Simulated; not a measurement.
WSeS, a slab with vacuum:

```
CELL_PARAMETERS angstrom
3.24783 0.00000 0.00000
-1.62392 2.81270 0.00000
0.00000 0.00000 22.77338
ATOMIC_POSITIONS crystal
W 0.33333 0.66667 0.45132
W 0.00000 0.00000 0.15055
Se 0.00000 0.00000 0.37720
Se 0.00000 0.00000 0.52538
S 0.33333 0.66667 0.21810
S 0.33333 0.66667 0.08305
```

Program: an electronic-structure code. Alike in all runs: task band structure; potentials or basis built-in PAW; cell as given.

Order these runs on this cell by their band gap on the k mesh, lowest first.
A. level HSE06; spin off; k mesh 6 × 6 × 2; cutoff (eV) 420; smearing fixed; level hse06; run kind scf
B. level PBE0; spin off; k mesh 6 × 6 × 2; cutoff (eV) 420; smearing fixed; level pbe0; run kind scf
C. level PBEsol; spin SOC, no magnetisation; k mesh 9 × 9 × 2; cutoff (eV) 420; smearing fermi-dirac 0.05 eV; points for each segment of the path 14
D. level r2SCAN; spin off; k mesh 12 × 12 × 2; cutoff (eV) 500; smearing fixed; level r2scan; run kind scf
E. level PBEsol+U; spin off; U W d U = 8 eV; k mesh 9 × 9 × 2; cutoff (eV) 420; smearing fermi-dirac 0.05 eV; points for each segment of the path 14; hubbard projectors ortho-atomic (the default); double counting fll (the default)

E (0.05 eV), C (0.54 eV), D (0.88 eV), A (1.18 eV), B (1.83 eV).

Caveats: spin-orbit coupling is left out, which moves the levels of the heavy elements (some runs).

A k mesh can miss the band edges.

Not every run made on this cell is shown here.

Run times: 5 timed runs behind this (inputs of 6 atoms) took 25 s to 5.1 min of wall time each (median 65 s), on 2 threads of various AMD EPYC and Intel Xeon processors, plus one NVIDIA H100 GPU for 2 of the runs. Among them: PBEsol+U band structure, 25 s on 2 threads; PBEsol band structure with spin-orbit coupling, 5.1 min on 2 threads. Each time covers all that its run computed. The hosts were shared, and the program was a development build.
